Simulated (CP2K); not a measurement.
Runs of CP2K 2026.2 on LiTaO3. Symmetry: R3c, No. 161, trigonal system. The conventional cell has a = 5.154 Å, b = 5.154 Å, c = 13.783 Å, α = 90.00°, β = 90.00°, γ = 120.00°. Ta (site symmetry 3) has 6 O at 1.91 to 2.07 Å as nearest neighbours. O (site symmetry 1) is surrounded by 2 Ta at 1.91 to 2.07 Å and 1 Li at 2.04 Å. Around Li (site symmetry 3) lie 6 O at 2.04 to 2.31 Å. 

```csv
level,potentials or basis,smearing,EPS_DEFAULT,NGRIDS,points a segment of the path (NPOINTS),bands added on the path,CUTOFF of the grids,gap on the mesh (eV),pressure (GPa),largest force (eV/Å)
TB-mBJ,"POTENTIAL_UZH Ta GTH-PBE-q13, O GTH-PBE-q6, Li GTH-PBE-q3; TZVP-MOLOPT-PBE-GTH basis",fermi-dirac 0.05 eV,1.0E-9,5,10,6,850 Ry,4.12,-,-
LDA,"GTH_POTENTIALS Ta GTH-PADE-q13, O GTH-PADE-q6, Li GTH-PADE-q3; TZVP-MOLOPT-PBE-GTH basis",fermi-dirac 0.05 eV,1.0E-10,4,6,6,600 Ry,4.20,-38.2,2.95
r2SCAN,"POTENTIAL_UZH Ta GTH-SCAN-q13, O GTH-SCAN-q6, Li GTH-SCAN-q3; TZVP-MOLOPT-SCAN-GTH basis",fermi-dirac 0.05 eV,1.0E-9,4,10,2,850 Ry,(c),-4.8,(b)
PBEsol,"POTENTIAL_UZH Ta GTH-PBE-q13, O GTH-PBE-q6, Li GTH-PBE-q3; TZVP-MOLOPT-PBE-GTH basis",fermi-dirac 0.01 eV,1.0E-9,4,6,4,600 Ry,3.86,-3.3,0.17
PBE,"POTENTIAL_UZH Ta GTH-PBE-q13, O GTH-PBE-q6, Li GTH-PBE-q3; TZVP-MOLOPT-PBE-GTH basis",fermi-dirac 0.0259 eV,1.0E-9,5,6,4,600 Ry,3.91,1.3,(a)
```

Alike in all rows: task band structure; no spin polarisation; cell as given; k mesh 6 × 6 × 6.

Fill in the values left out.

(a) 0.06; (b) 0.35; (c) 4.29.

Caveats: spin-orbit coupling is left out, which moves the levels of the heavy elements; the basis of atomic orbitals isn't converged, which shifts pressures, moduli and gaps; the potentials were made for another functional, which shifts forces and pressure (some runs); this is a model potential without an energy functional, so only levels have meaning (some runs); the pressure on the cell as given is tens of GPa (some runs); forces of over 1 eV/Å show positions far from the minimum, so gaps and moduli don't describe the material at rest (some runs).

A k mesh can miss the band edges, and the runs leave out spin-orbit coupling on Ta.

Wall-clock times with 10 atoms in the input: PBE band structure, 99 s; PBEsol band structure, 1.8 min; LDA band structure, 2.1 min; r2SCAN band structure, 4.2 min; TB-mBJ band structure, 6.7 min. They ran on 3 MPI ranks of Arm Neoverse N1. Launch command: `OMP_NUM_THREADS=1 mpirun -n 3 cp2k.psmp -i litao3_bands.inp -o litao3_bands.out`. The times give a sense of scale, and aren't a controlled comparison. The hosts were shared, so the times are rough.
